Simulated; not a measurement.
TlCl with Na replacing Tl — gradients around a point defect

Defect: Na replacing Tl, neutral cell, 32 atoms; a supercell of TlCl (CsCl type, Pm-3m) built from a COD entry (the entry's cell lengths or inner coordinates differ somewhat from later room-temperature determinations), with all atoms left at the host's positions.

```yaml
crystal:
  lattice:
    - [0.00000, 7.66800, 7.66800]
    - [7.66800, 0.00000, 7.66800]
    - [7.66800, 7.66800, 0.00000]
  atoms:
    - { symbol: Na, position: [0.00000, 0.00000, 0.00000] }
    - { symbol: Tl, position: [0.50000, 0.00000, 0.00000] }
    - { symbol: Tl, position: [0.00000, 0.50000, 0.00000] }
    - { symbol: Tl, position: [0.00000, 0.00000, 0.50000] }
    - { symbol: Tl, position: [0.25000, 0.25000, 0.25000] }
    - { symbol: Tl, position: [0.50000, 0.50000, 0.00000] }
    - { symbol: Tl, position: [0.50000, 0.00000, 0.50000] }
    - { symbol: Tl, position: [0.75000, 0.25000, 0.25000] }
    - { symbol: Tl, position: [0.00000, 0.50000, 0.50000] }
    - { symbol: Tl, position: [0.25000, 0.75000, 0.25000] }
    - { symbol: Tl, position: [0.25000, 0.25000, 0.75000] }
    - { symbol: Tl, position: [0.50000, 0.50000, 0.50000] }
    - { symbol: Tl, position: [0.75000, 0.75000, 0.25000] }
    - { symbol: Tl, position: [0.75000, 0.25000, 0.75000] }
    - { symbol: Tl, position: [0.25000, 0.75000, 0.75000] }
    - { symbol: Tl, position: [0.75000, 0.75000, 0.75000] }
    - { symbol: Cl, position: [0.12500, 0.12500, 0.12500] }
    - { symbol: Cl, position: [0.62500, 0.12500, 0.12500] }
    - { symbol: Cl, position: [0.12500, 0.62500, 0.12500] }
    - { symbol: Cl, position: [0.12500, 0.12500, 0.62500] }
    - { symbol: Cl, position: [0.37500, 0.37500, 0.37500] }
    - { symbol: Cl, position: [0.62500, 0.62500, 0.12500] }
    - { symbol: Cl, position: [0.62500, 0.12500, 0.62500] }
    - { symbol: Cl, position: [0.87500, 0.37500, 0.37500] }
    - { symbol: Cl, position: [0.12500, 0.62500, 0.62500] }
    - { symbol: Cl, position: [0.37500, 0.87500, 0.37500] }
    - { symbol: Cl, position: [0.37500, 0.37500, 0.87500] }
    - { symbol: Cl, position: [0.62500, 0.62500, 0.62500] }
    - { symbol: Cl, position: [0.87500, 0.87500, 0.37500] }
    - { symbol: Cl, position: [0.87500, 0.37500, 0.87500] }
    - { symbol: Cl, position: [0.37500, 0.87500, 0.87500] }
    - { symbol: Cl, position: [0.87500, 0.87500, 0.87500] }
```

Atoms are numbered from 1 in the order listed; like atoms form one site, named after its first atom.

The defect sits at fractional position (0.0000, 0.0000, 0.0000).

All values are calculated (DFT, PBE, plane waves and PAW, scalar-relativistic, 420 eV cutoff, Γ-centred 2×2×2 k-points, Fermi–Dirac smearing 0.01 eV), not measured.

C_Q = eQV_zz/h, which is 24.18 MHz for Q = 1 b and V_zz = 10²¹ V/m²; η = (V_xx − V_yy)/V_zz.

Moments used: Q(23Na) = 104.0 mb; Q(35Cl) = -81.12 mb. A dash for C_Q marks nuclei without such a moment.

**Question.** What gradients do the nuclei at and around the defect feel?

**Answer.** The run is not spin-polarised.

```tsv
site	atoms alike	distance (Å)	V_zz (10²¹ V/m²)	η	C_Q (MHz)
Na	1	0.00	0.00	–	0
Cl17	8	3.32	0.056	0.00	-0.109
Tl8	6	3.83	-0.060	0.00	–
Tl2	6	5.42	-0.027	0.72	–
Cl21	8	6.36	0.053	0.00	-0.103
Tl5	2	6.64	0.00	–	–
Tl12	1	7.67	0.00	–	–
```

In the pure host every site is cubic and has no gradient, so all of these come from the defect and its images; values under about 0.05 can also be numerical noise.

The impurity has 8 Cl at 3.32 Å.

The defect repeats with the cell of 32 atoms, so it feels its images. Tl2, Cl21, Tl5 and Tl12 lie about as near to a second image as to the first, so V_zz and η there (zeros too) aren't those beside a lone defect. Spin–orbit coupling is left out, which by the program's warning shifts gradients at and beside Tl by some per cent, and by up to a factor of two. The neighbours have not yet relaxed around the defect (largest force 0.20 eV/Å), so a real crystal will differ.

Timing: the run behind this (32 atoms in its input) took 40 s (wall time) on one thread of Intel Xeon Platinum 8488C (Sapphire Rapids). The command was `dft run input.yaml --threads 1 --pin off --max-ram 3072MiB --backend cpu --events-out ev --progress --plain --runs-dir out`. The machine was shared with other jobs. The program was a development build.
